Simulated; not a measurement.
**Questions on the electronic state of AlCuS2**

System: AlCuS2, a measured crystal structure (space group I-42d); the cell holds 8 atoms. Sizeable forces remain on the atoms, so the positions aren't those of the computed minimum. Source: COD entry 1542201; it may be a high-temperature, high-pressure or metastable form.

```
S Al Cu
1.0
    -2.65600    2.65600    5.21000
     2.65600   -2.65600    5.21000
     2.65600    2.65600   -5.21000
S Al Cu
4 2 2
Direct
  0.37500 0.39500 0.52000
  0.60500 0.12500 0.98000
  0.87500 0.85500 0.48000
  0.14500 0.62500 0.02000
  0.50000 0.50000 0.00000
  0.25000 0.75000 0.50000
  0.00000 0.00000 0.00000
  0.75000 0.25000 0.50000
```

Numbers behind element symbols give the atom's place in this list.

Method: development build ahead of 0.2.0, DFT, PBE, PAW, plane waves, scalar-relativistic.

```json
{
  "Plane-wave cutoff": "420 eV",
  "k-point mesh": "4×4×5 (Γ-centred)",
  "Occupations": "Fermi–Dirac smearing, 0.1 eV",
  "Valence electrons": "68"
}
```

Gaps of semilocal functionals run low against measured ones.

The mesh has less symmetry than the lattice, which lowers the symmetry of the run.

Orders that need a larger cell or non-collinear spins weren't tried.

Problem. Predict the lowest-energy solution among 12 converged runs.

Solution. Non-magnetic, a gap of 1.97 eV on the k-mesh.

Problem. Which atoms feel the largest force in the lowest state, and how large is it?

Solution. S1, S2, S3, S4: 0.90 eV/Å.

Cost: the run behind this (8 atoms in its input) took 45 s of wall time on 2 threads (processor not recorded).
